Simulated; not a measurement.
**Relativity along a family in space group Fm-3m**

All-electron LAPW with PBE. Each compound is solved scalar-relativistically and non-relativistic at one fixed cell (conventional cell and sites; prototypes and MP cells are computed structures that needn't be known phases). Gaps are the smallest over the k mesh and a high-symmetry path, and those under 0.4 eV may close elsewhere:

BeS: a = 4.63 Å, b = 4.63 Å, c = 4.63 Å; Be 4a (0.000 0.000 0.000), S 4b (0.500 0.000 0.000); 13×13×13 mesh, smearing 0.08 eV, rocksalt type, relaxed by us
LaS: a = 5.84 Å, b = 5.84 Å, c = 5.84 Å; La 4a (0.000 0.000 0.000), S 4b (0.500 0.000 0.000); 9×9×9 mesh, smearing 0.01 eV, COD 9008660, reported, may be off
CeS: a = 5.68 Å, b = 5.68 Å, c = 5.68 Å; Ce 4a (0.000 0.000 0.000), S 4b (0.500 0.000 0.000); 10×10×10 mesh, smearing 0.03 eV, MP-relaxed cell mp-1096
YbS: a = 5.68 Å, b = 5.68 Å, c = 5.68 Å; Yb 4b (0.500 0.000 0.000), S 4a (0.000 0.000 0.000); 10×10×10 mesh, smearing 0.08 eV, COD 1538573, reported
PbS: a = 5.93 Å, b = 5.93 Å, c = 5.93 Å; Pb 4a (0.000 0.000 0.000), S 4b (0.500 0.000 0.000); 8×8×8 mesh, smearing 0.01 eV, COD 9000001, reported

Where the f shell is localised, expect the real compound to differ from this run without U.

```
compound  largest Z  P scalar (GPa)  P non-relativistic less P scalar (GPa)  gap scalar (eV)  gap non-relativistic (eV)
     BeS         16             0.0                                   +0.03             0.97                       0.99
     LaS         57             1.7                                       ?             none                       none
     CeS         58             0.2                                   +7.41             none                       none
     YbS         70            -2.8                                       ?             none                          ?
     PbS         82             2.3                                   +1.18             0.35                       0.15
```

Question: What belongs in the row "LaS", column "P non-relativistic less P scalar (GPa)"?

Answer: +2.43.

Question: Fill in "P non-relativistic less P scalar (GPa)" for the row "YbS".

Answer: +9.76.

Question: What belongs in the row "YbS", column "gap non-relativistic (eV)"?

Answer: 1.22.

Timing: 10 timed runs behind this (inputs of 2 atoms) took 4.7 to 35 s of wall time each (median 14 s), on one thread of Arm Neoverse V1 (where recorded). Some hosts were shared, and the program was a development build.
